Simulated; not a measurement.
## RbAlF4: pressure against volume

RbAlF4, P4/mmm, a = 3.659 Å, c = 6.266 Å. The structure is a COD entry; whether it is the stable form wasn't checked. The program: r2SCAN, PAW, 500 eV, Γ-centred 6×6×4 mesh on 6 atoms, Gaussian smearing 0.02 eV; no spin polarisation. Shape and atoms are relaxed at each volume; pressure is positive in compression.

```tsv
V (Å³/atom)	P (GPa)
13.143	?
13.562	2.05
13.981	-0.02
14.401	-1.71
14.820	-3.11
```

Take V0 = 13.981 Å³/atom, count pressures from its P0 = -0.02 GPa, fit the third-order Birch–Murnaghan form to the other rows, and predict the missing pressure.

With the Eulerian strain f = ½[(V0/V)^(2/3) − 1] and y = (P − P0)/[3f(1 + 2f)^(5/2)], the form is the line y = B0 + 1.5 B0 (B0′ − 4) f. Rows (f, y): 0.01025, 64.0; -0.00977, 60.6; -0.01905, 59.6. Means f = -0.006190, y = 61.400; Σ(Δf)² = 0.0004485, ΣΔfΔy = 0.06876; the slope is their ratio. y = 62.35 + 153.3 f GPa, so B0 = 62.4 GPa and B0′ = 4 + 2 × (153.3)/(3 × 62.35) = 5.64. At V = 13.143, f = 0.02103, y = 65.57 and P = 4.57 GPa. The run gave 4.56 GPa, so the fit is 0.01 GPa too high, within twice the rms miss on the fitted rows (0.007 GPa). The form still works here, 33 % of the fitted range beyond its end.

Cost: 5 runs of about 6.8 core-minutes in all, on Intel Xeon Processor @ 2.50GHz (Skylake/Cascade Lake) (shared hosts).